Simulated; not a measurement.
# ZrRu, space group Pm-3m: a comparison of functionals at one structure

Program: the Python package of the program (0.2.0).

`zrru_xc.py`:
```python
# -*- coding: utf-8 -*-
"""One structure of ZrRu under several functionals."""

from dataclasses import dataclass

import dft
import pandas as pd


@dataclass
class RunConfig:
    smearing: str = "cold"


settings = RunConfig()

crystal = (
    dft.Lattice.cubic(3.253)
    .space_group(221)
    .atom("Zr", (0.5, 0.5, 0.5))
    .atom("Ru", (0.0, 0.0, 0.0))
)

base = (
    crystal.calculation()
    .basis(20 * dft.Ha)
    .kpoints(7, center="gamma")
    .occupations(settings.smearing, width=100 * dft.meV)  # fractional filling near the Fermi level
    .stress()
)

rows = []
for value in ["r2scan", "revpbe", "blyp"]:
    data = base.functional(value).run(threads=1).report
    rows.append((value, data["free_energy_ev"] / len(data["lattice"]["sites"]), data["n_iterations"], sum(data["stress_gpa"][i][i] for i in range(3)) / 3, data["n_kpoints"]))

table = pd.DataFrame(rows, columns=["functional", "F/atom (eV)", "iterations", "P (GPa)", "k-points"])
print(table.round(5).to_string(index=False))
```

```console
$ python zrru_xc.py
functional  F/atom (eV)  iterations  P (GPa)  k-points
    r2scan  -5043.59266           8  1.85328        20
    revpbe  -5036.93171           5  5.68448        20
      blyp  -5045.14480           6 10.36754        20
```

From lowest to highest: r2SCAN (1.9 GPa), revPBE (5.7 GPa) and BLYP (10.4 GPa). At a fixed cell a lower pressure usually means a smaller equilibrium volume, so r2SCAN prefers the smallest cell and BLYP the largest.

Reading the output:
- BLYP can be off by several per cent in the lattices of metals, and by several GPa in the pressure at a fixed cell.
- The mesh is modest for a metal, so energies can be off by several to tens of meV an atom and pressures by half a GPa or more; differences at equal mesh fare better.
- Pressure is positive in compression.
- The starting cell is as deposited in a crystallographic database; the results hold for this polymorph, which needn't be the stable one.
- Total energies of different functionals can't be compared; pressures, moments and gaps at this one structure can.
- The whole script took 4.3 s on 1 thread of Intel(R) Xeon(R) 6975P-C (Granite Rapids), on a shared host, peak memory 0.5 GiB.

(A comment or docstring line of the script was reworded after the run, the code is as it ran; lines on the test bed's own set-up are left out of the output.)
